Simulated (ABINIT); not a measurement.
# ScAs (Fm-3m) in ABINIT: settings compared

One crystal, ScAs, is run at these levels: r2SCAN, PBEsol; tasks: single point.

Program: ABINIT 10.8.3 (patched build). These are calculated values, not measurements. Logs are shortened: lines on timing, memory, paths and dates and some standing lists are left out, and cuts for length are marked. The log counts tension as positive stress, the text compression.

## 1. The structure

It takes space group Fm-3m (No. 225, cubic). The conventional cell has a = 5.464 Å, b = 5.464 Å, c = 5.464 Å, α = 90.00°, β = 90.00°, γ = 90.00°. As (site symmetry m-3m) is surrounded by 6 Sc at 2.73 Å. Around Sc (site symmetry m-3m) lie 6 As at 2.73 Å.

## 2. Single point, r2SCAN

Input file run.abi:

```
# Pseudopotentials
pp_dirpath "./"
pseudos "As.GGA_PBE-JTH.xml, Sc.GGA_PBE-JTH.xml"

# Structure
acell 3.8636314524 3.8636314524 3.8636314524 Angstrom
rprim
     0.0000000000     0.7071067812     0.7071067812
     0.7071067812     0.0000000000     0.7071067812
     0.7071067812     0.7071067812     0.0000000000
ntypat 2
znucl 33 21
natom 2
typat 1 2
xred
     0.5000000000     0.5000000000     0.5000000000
     0.0000000000     0.0000000000     0.0000000000

# Plane-wave basis
ecut 18.0
pawecutdg 36.0

# k points
kptopt 1
ngkpt 3 3 3
nshiftk 1
shiftk 0.0 0.0 0.0

# Exchange and correlation
ixc -497498
usekden 1
pawxcdev 0

# Bands and occupations
nband 17
occopt 3
tsmear 0.05 eV

# SCF cycle
nstep 100
tolvrs 1.0e-7

# Output
iomode 3
prtwf 0
prtden 0
prteig 0
prtebands 0
enunit 1
```

Potentials or basis: JTH PAW PBE v2.0.

Command:

```sh
> abinit run.abi > log 2>&1
```

run.abo:

```text
.Version 10.8.3 of ABINIT
 Symmetries : space group Fm -3 m (#225); Bravais cF (face-center cubic)
================================================================================
 Values of the parameters that define the memory need of the present run
     intxc =       0    ionmov =       0      iscf =      17    lmnmax =      18
     lnmax =       6     mgfft =      30  mpssoang =       3    mqgrid =    3001
     natom =       2  nloc_mem =       2    nspden =       1   nspinor =       1
    nsppol =       1      nsym =      48    n1xccc =       1    ntypat =       2
    occopt =       3   xclevel =       2
       mpw =        1018          nfft =       27000          nkpt =           4
 PAW method is used; the additional fine FFT grid is defined by:
   mgfftf=        40    nfftf =     64000
================================================================================
================================================================================

--------------------------------------------------------------------------------
------------- Echo of variables that govern the present computation ------------
--------------------------------------------------------------------------------
 -outvars: echo values of preprocessed input variables --------
            acell      7.3012052965E+00  7.3012052965E+00  7.3012052965E+00 Bohr
              amu      7.49215900E+01  4.49559100E+01
             ecut      1.80000000E+01 Hartree
           enunit           1
              ixc     -497498
         kptrlatt        3    0    0      0    3    0      0    0    3
          kptrlen      2.19036159E+01
            natom           2
            nband          17
            ngfft          30      30      30
          ngfftdg          40      40      40
             nkpt           4
            nstep         100
             nsym          48
           ntypat           2
           occopt           3
        pawecutdg      3.60000000E+01 Hartree
         pawxcdev           0
           prtden           0
        prtebands           0
           prteig           0
          prtkden           1
            prtwf           0
            rprim      0.0000000000E+00  7.0710678120E-01  7.0710678120E-01
                       7.0710678120E-01  0.0000000000E+00  7.0710678120E-01
                       7.0710678120E-01  7.0710678120E-01  0.0000000000E+00
          spgroup         225
           tolvrs      1.00000000E-07
           tsmear      1.83746611E-03 Hartree
            typat      1  2
          usekden           1
           useylm           1
           xangst      2.7320000000E+00  2.7320000000E+00  2.7320000000E+00
                       0.0000000000E+00  0.0000000000E+00  0.0000000000E+00
            xcart      5.1627317761E+00  5.1627317761E+00  5.1627317761E+00
                       0.0000000000E+00  0.0000000000E+00  0.0000000000E+00
             xred      5.0000000000E-01  5.0000000000E-01  5.0000000000E-01
                       0.0000000000E+00  0.0000000000E+00  0.0000000000E+00
            znucl       33.00000   21.00000

================================================================================

 chkinp: Checking input parameters for consistency.

================================================================================
== DATASET  1 ==================================================================

--- !DatasetInfo
iteration_state: {dtset: 1, }
dimensions: {natom: 2, nkpt: 4, mband: 17, nsppol: 1, nspinor: 1, nspden: 1, mpw: 1018, }
cutoff_energies: {ecut:  18.0, pawecutdg:  36.0, }
electrons: {nelect:   2.60000000E+01, charge:   0.00000000E+00, occopt:   3.00000000E+00, tsmear:   1.83746611E-03, }
meta: {optdriver: 0, ionmov: 0, optcell: 0, iscf: 17, paral_kgb: 0, }
...

 Real(R)+Recip(G) space primitive vectors, cartesian coordinates (Bohr,Bohr^-1):
 R(1)=  0.0000000  5.1627318  5.1627318  G(1)= -0.0968480  0.0968480  0.0968480
 R(2)=  5.1627318  0.0000000  5.1627318  G(2)=  0.0968480 -0.0968480  0.0968480
 R(3)=  5.1627318  5.1627318  0.0000000  G(3)=  0.0968480  0.0968480 -0.0968480
 Unit cell volume ucvol=  2.7521283E+02 bohr^3
 Angles (23,13,12)=  6.00000000E+01  6.00000000E+01  6.00000000E+01 degrees

 Coarse grid specifications (used for wave-functions):

 getcut: wavevector=  0.0000  0.0000  0.0000  ngfft=  30  30  30
         ecut(hartree)=     18.000   => boxcut(ratio)=   2.15381

 Fine grid specifications (used for densities):

 getcut: wavevector=  0.0000  0.0000  0.0000  ngfft=  40  40  40
         ecut(hartree)=     36.000   => boxcut(ratio)=   2.02838

--- Pseudopotential description ------------------------------------------------
- pspini: atom type   1  psp file is ./As.GGA_PBE-JTH.xml
 Pseudopotential format is: paw10
[... 48 lines left out ...]
)     Maximum=    4.4397E-01  at reduced coord.    0.9750    0.9750    0.9750
)     Minimum=    3.1400E-03  at reduced coord.    0.2500    0.2500    0.2500
   Integrated=    1.0552E+01
--------------------------------------------------------------------------------

 Cartesian components of stress tensor (hartree/bohr^3)
  sigma(1 1)= -3.15021331E-05  sigma(3 2)=  0.00000000E+00
  sigma(2 2)= -3.15021331E-05  sigma(3 1)=  0.00000000E+00
  sigma(3 3)= -3.15021331E-05  sigma(2 1)=  0.00000000E+00

--- !ResultsGS
iteration_state: {dtset: 1, }
comment   : Summary of ground state results
lattice_vectors:
- [  0.0000000,   5.1627318,   5.1627318, ]
- [  5.1627318,   0.0000000,   5.1627318, ]
- [  5.1627318,   5.1627318,   0.0000000, ]
lattice_lengths: [   7.30121,    7.30121,    7.30121, ]
lattice_angles: [ 60.000,  60.000,  60.000, ] # degrees, (23, 13, 12)
lattice_volume:   2.7521283E+02
convergence: {deltae:  1.056E-08, res2:  3.300E-08, residm:  5.348E-08, diffor: null, }
etotal    :  -1.50235243E+02
entropy   :   0.00000000E+00
fermie    :   2.61868702E-01
cartesian_stress_tensor: # hartree/bohr^3
- [ -3.15021331E-05,   0.00000000E+00,   0.00000000E+00, ]
- [  0.00000000E+00,  -3.15021331E-05,   0.00000000E+00, ]
- [  0.00000000E+00,   0.00000000E+00,  -3.15021331E-05, ]
pressure_GPa:   9.2682E-01
xred      :
- [  5.0000E-01,   5.0000E-01,   5.0000E-01, As]
- [  0.0000E+00,   0.0000E+00,   0.0000E+00, Sc]
cartesian_forces: # hartree/bohr
- [ -0.00000000E+00,  -0.00000000E+00,  -0.00000000E+00, ]
- [ -0.00000000E+00,  -0.00000000E+00,  -0.00000000E+00, ]
force_length_stats: {min:   0.00000000E+00, max:   0.00000000E+00, mean:   0.00000000E+00, }
...

 Integrated electronic density in atomic spheres:
 ------------------------------------------------
 Atom  Sphere_radius  Integrated_density
    1        2.10392         12.76209303
    2        2.41051          9.09633921

================================================================================

 ----iterations are completed or convergence reached----

 Mean square residual over all n,k,spin=   16.490E-10; max=  53.477E-09
 reduced coordinates (array xred) for    2 atoms
       0.500000000000      0.500000000000      0.500000000000
       0.000000000000      0.000000000000      0.000000000000
 rms dE/dt=  0.0000E+00; max dE/dt=  0.0000E+00; dE/dt below (all hartree)
    1       0.000000000000      0.000000000000      0.000000000000
    2       0.000000000000      0.000000000000      0.000000000000

 cartesian coordinates (angstrom) at end:
    1      2.73200000004965     2.73200000004965     2.73200000004965
    2      0.00000000000000     0.00000000000000     0.00000000000000

 cartesian forces (hartree/bohr) at end:
    1     -0.00000000000000    -0.00000000000000    -0.00000000000000
    2     -0.00000000000000    -0.00000000000000    -0.00000000000000
 frms,max,avg= 0.0000000E+00 0.0000000E+00   0.000E+00  0.000E+00  0.000E+00 h/b

 cartesian forces (eV/Angstrom) at end:
    1     -0.00000000000000    -0.00000000000000    -0.00000000000000
    2     -0.00000000000000    -0.00000000000000    -0.00000000000000
 frms,max,avg= 0.0000000E+00 0.0000000E+00   0.000E+00  0.000E+00  0.000E+00 e/A
 length scales=  7.301205296479  7.301205296479  7.301205296479 bohr
              =  3.863631452400  3.863631452400  3.863631452400 angstroms
 Fermi (or HOMO) energy (eV) =   7.12581   Average Vxc (eV)= -10.66914
 Eigenvalues (   eV  ) for nkpt=   4  k points:
 kpt#   1, nband= 17, wtk=  0.03704, kpt=  0.0000  0.0000  0.0000 (reduced coord)
 -44.54918  -28.33509  -28.33509  -28.31984  -28.31984  -28.31984  -22.17156  -22.17156
 -22.17156   -5.09142    7.92957    7.92957    7.92957    8.36490    8.36490    8.36490
   8.70741
 prteigrs : prtvol=0 or 1, do not print more k-points.

--- !EnergyTerms
iteration_state     : {dtset: 1, }
comment             : Components of total free energy in Hartree
kinetic             :  1.05520607690924E+01
hartree             :  4.31396963707765E+01
xc                  : -5.26113973018718E+00
Ewald energy        : -9.42318046940495E+01
psp_core            :  3.69580730802722E+00
local_psp           : -1.25004916361132E+02
PAW spherical_terms :  1.68756425957943E+01
internal            : -1.50234653741678E+02
'-kT*entropy'       : -5.66060559514269E-04
total_energy        : -1.50235219802237E+02
total_energy_eV     : -4.08810859378853E+03
...

--- !EnergyTermsDC
iteration_state     : {dtset: 1, }
comment             : '"Double-counting" decomposition of free energy'
band_energy         : -1.78260036464425E+01
Ewald energy        : -9.42318046940495E+01
psp_core            :  3.69580730802722E+00
xc_dc               : -4.13434217360215E+01
PAW spherical_terms : -5.29253718921545E-01
internal            : -1.50234676487408E+02
'-kT*entropy'       : -5.66060559514269E-04
total_energy_dc     : -1.50235242547967E+02
total_energy_dc_eV  : -4.08810921273138E+03
...

--- !EnergyTermsWithPAWCore
iteration_state     : {dtset: 1, }
comment             : 'Components of total free energy, including PAW core contributions'
Total energy        : -3.02579772279402E+03
Total energy DC     : -3.02579774553975E+03
Total energy (eV)   : -8.23361505371579E+04
Total energy DC (eV): -8.23361511561007E+04
...

 Cartesian components of stress tensor (hartree/bohr^3)
  sigma(1 1)= -3.15021331E-05  sigma(3 2)=  0.00000000E+00
  sigma(2 2)= -3.15021331E-05  sigma(3 1)=  0.00000000E+00
  sigma(3 3)= -3.15021331E-05  sigma(2 1)=  0.00000000E+00

-Cartesian components of stress tensor (GPa)         [Pressure=  9.2682E-01 GPa]
- sigma(1 1)= -9.26824755E-01  sigma(3 2)=  0.00000000E+00
- sigma(2 2)= -9.26824755E-01  sigma(3 1)=  0.00000000E+00
- sigma(3 3)= -9.26824755E-01  sigma(2 1)=  0.00000000E+00

== END DATASET(S) ==============================================================
================================================================================

 -outvars: echo values of variables after computation  --------
            acell      7.3012052965E+00  7.3012052965E+00  7.3012052965E+00 Bohr
           etotal     -1.5023524255E+02
            fcart     -0.0000000000E+00 -0.0000000000E+00 -0.0000000000E+00
                      -0.0000000000E+00 -0.0000000000E+00 -0.0000000000E+00
            rprim      0.0000000000E+00  7.0710678120E-01  7.0710678120E-01
                       7.0710678120E-01  0.0000000000E+00  7.0710678120E-01
                       7.0710678120E-01  7.0710678120E-01  0.0000000000E+00
           strten     -3.1502133120E-05 -3.1502133120E-05 -3.1502133120E-05
                       0.0000000000E+00  0.0000000000E+00  0.0000000000E+00
           xangst      2.7320000000E+00  2.7320000000E+00  2.7320000000E+00
                       0.0000000000E+00  0.0000000000E+00  0.0000000000E+00
             xred      5.0000000000E-01  5.0000000000E-01  5.0000000000E-01
                       0.0000000000E+00  0.0000000000E+00  0.0000000000E+00
 Calculation completed.
```

Wall time 28 s (1 thread of Arm Neoverse V1, shared host); peak memory 0.11 GiB.

Results:

| Property | Result |
| --- | --- |
| Free energy | -4088.1092 eV |
| Pressure | 0.9 GPa |
| Band gap on the k mesh | none (metal or under the smearing width) |
| Valence electrons inside the program's atomic spheres | As 12.76; Sc 9.10 |

Levels at points of the mesh, in eV from the Fermi level:
| k point | band 11 | band 12 | band 13 | band 14 | band 15 | band 16 |
| --- | --- | --- | --- | --- | --- | --- |
| (0.00, 0.00, 0.00) | 0.80 | 0.80 | 0.80 | 1.24 | 1.24 | 1.24 |

Caveat: the k mesh is coarse (spacing up to 0.66 Å⁻¹), so the values aren't converged; totals of a meta-GGA on PAW files have another zero than those of a GGA; the PAW data sets were made with another functional, which shifts forces and pressure a little.

## 3. Single point, PBEsol

run.abi, as its differences from that of step 2:

```diff
@@ -5,3 +5,3 @@
 # Structure
-acell 3.8636314524 3.8636314524 3.8636314524 Angstrom
+acell 7.3012052915 7.3012052915 7.3012052915
 rprim
@@ -19,4 +19,4 @@
 # Plane-wave basis
-ecut 18.0
-pawecutdg 36.0
+ecut 15.0
+pawecutdg 30.0
 
@@ -24,3 +24,3 @@
 kptopt 1
-ngkpt 3 3 3
+ngkpt 5 5 5
 nshiftk 1
@@ -29,5 +29,3 @@
 # Exchange and correlation
-ixc -497498
-usekden 1
-pawxcdev 0
+ixc -116133
 
@@ -40,3 +38,3 @@
 nstep 100
-tolvrs 1.0e-7
+tolvrs 1.0e-9
 
@@ -49 +47,2 @@
 enunit 1
+prtvol 2
```

Potentials or basis: JTH PAW PBE v2.0.

Command:

```sh
> abinit run.abi > log 2>&1
```

It took 18 s on 1 thread of Arm Neoverse V1, shared host; peak memory 0.11 GiB.

It converged, with:

| Property | Result |
| --- | --- |
| Free energy | -4378.7572 eV |
| Pressure | -2.5 GPa |
| Band gap on the k mesh | none (metal or under the smearing width) |
| Valence electrons inside the program's atomic spheres | As 12.72; Sc 9.13 |

Levels at points of the mesh, in eV from the Fermi level:
```
           k point  band 10  band 11  band 12  band 13  band 14  band 15  band 16  band 17
(0.00, 0.00, 0.00)   -11.28     1.31     1.31     1.31     1.36     1.36     1.36     1.82
```

Caveat: the k mesh is coarse (spacing up to 0.40 Å⁻¹), so the values aren't converged; the PAW data sets were made with another functional, which shifts forces and pressure a little.

## 4. Single point, PBEsol

run.abi, as its differences from that of step 3:

```diff
@@ -14,8 +14,8 @@
 typat 1 2
-xred
-     0.5000000000     0.5000000000     0.5000000000
-     0.0000000000     0.0000000000     0.0000000000
+xcart
+     2.7320000000     2.7320000000     2.7320000000
+     0.0000000000     0.0000000000     0.0000000000 Angstrom
 
 # Plane-wave basis
-ecut 15.0
+ecut 408.170794 eV
 pawecutdg 30.0
@@ -24,3 +24,3 @@
 kptopt 1
-ngkpt 5 5 5
+ngkpt 6 6 6
 nshiftk 1
@@ -34,3 +34,3 @@
 occopt 3
-tsmear 0.05 eV
+tsmear 0.00183747
 
@@ -43,6 +43,8 @@
 prtwf 0
-prtden 0
 prteig 0
 prtebands 0
-enunit 1
 prtvol 2
+prtden 1
+prtvha 1
+prtvclmb 1
+prtpot 1
```

Command:

```sh
> abinit run.abi > log 2>&1
```

Run time: 17 s. Hardware: 1 thread of Arm Neoverse V1, shared host; peak memory 0.11 GiB.

The run converged. Its results:

```yaml
Free_energy: -4378.7650 eV
Pressure: -2.5 GPa
Band_gap_on_the_k_mesh: none (metal or under the smearing width)
Valence_electrons_inside_the_program's_atomic_spheres: As 12.72; Sc 9.13
```

Levels at points of the mesh, in eV from the Fermi level:
| k point | band 11 | band 12 | band 13 | band 14 | band 15 | band 16 |
| --- | --- | --- | --- | --- | --- | --- |
| (0.00, 0.00, 0.00) | 1.18 | 1.18 | 1.18 | 1.22 | 1.22 | 1.22 |
| (0.50, 0.00, 0.00) | -4.63 | -1.69 | -1.69 | 2.75 | 2.75 | 3.18 |
| (0.50, 0.50, 0.00) | -3.47 | -0.70 | -0.70 | -0.33 | 2.35 | 3.17 |

Caveat: the PAW data sets were made with another functional, which shifts forces and pressure a little.

## 5. Single point, PBEsol

run.abi, as its differences from that of step 4:

```diff
@@ -14,8 +14,8 @@
 typat 1 2
-xcart
-     2.7320000000     2.7320000000     2.7320000000
-     0.0000000000     0.0000000000     0.0000000000 Angstrom
+xred
+     0.5000000000     0.5000000000     0.5000000000
+     0.0000000000     0.0000000000     0.0000000000
 
 # Plane-wave basis
-ecut 408.170794 eV
+ecut 15.0
 pawecutdg 30.0
@@ -24,3 +24,3 @@
 kptopt 1
-ngkpt 6 6 6
+ngkpt 10 10 10
 nshiftk 1
@@ -43,8 +43,5 @@
 prtwf 0
+prtden 0
 prteig 0
 prtebands 0
-prtvol 2
-prtden 1
-prtvha 1
-prtvclmb 1
-prtpot 1
+enunit 1
```

Command:

```sh
> abinit run.abi > log 2>&1
```

Run time: 35 s. Hardware: 1 thread of Arm Neoverse V1, shared host; peak memory 0.12 GiB.

The run converged. Its results:

| Item | Value |
| --- | --- |
| Free energy | -4378.7701 eV |
| Pressure | -2.6 GPa |
| Band gap on the k mesh | none (metal or under the smearing width) |
| Valence electrons inside the program's atomic spheres | As 12.72; Sc 9.13 |

Levels at points of the mesh, in eV from the Fermi level:
```
           k point  band 9  band 10  band 11  band 12  band 13  band 14  band 15  band 16  band 17
(0.00, 0.00, 0.00)  -28.08   -11.70     0.89     0.89     0.89     0.94     0.94     0.94     1.40
(0.50, 0.00, 0.00)  -28.08   -10.02    -4.92    -1.98    -1.98     2.46     2.46     2.89     4.03
(0.50, 0.50, 0.00)  -28.12   -10.15    -3.76    -0.99    -0.99    -0.62     2.07     2.88     2.89
```

Caveat: the PAW data sets were made with another functional, which shifts forces and pressure a little.

## 6. The runs side by side

```tsv
level	k mesh	cutoff (eV)	fine-grid cutoff	mesh quality	gap on the mesh (eV)	pressure (GPa)
r2SCAN	3 × 3 × 3	490	979.61 eV	coarse	none	0.9
PBEsol	5 × 5 × 5	408	816.342 eV	coarse	none	-2.5
PBEsol	6 × 6 × 6	408	816.342 eV	not flagged	none	-2.5
PBEsol	10 × 10 × 10	408	816.342 eV	not flagged	none	-2.6
```

Alike in all rows: task single point; potentials or basis JTH PAW PBE v2.0; no spin polarisation; cell as given; smearing fermi-dirac 0.05 eV.

Caveats: some runs use coarse meshes; the PAW data sets were made with another functional, which shifts forces and pressure a little; totals of a meta-GGA on PAW files have another zero than those of a GGA (some runs).

Total energies depend on the potentials used, so only differences within one code and one set of settings carry meaning.
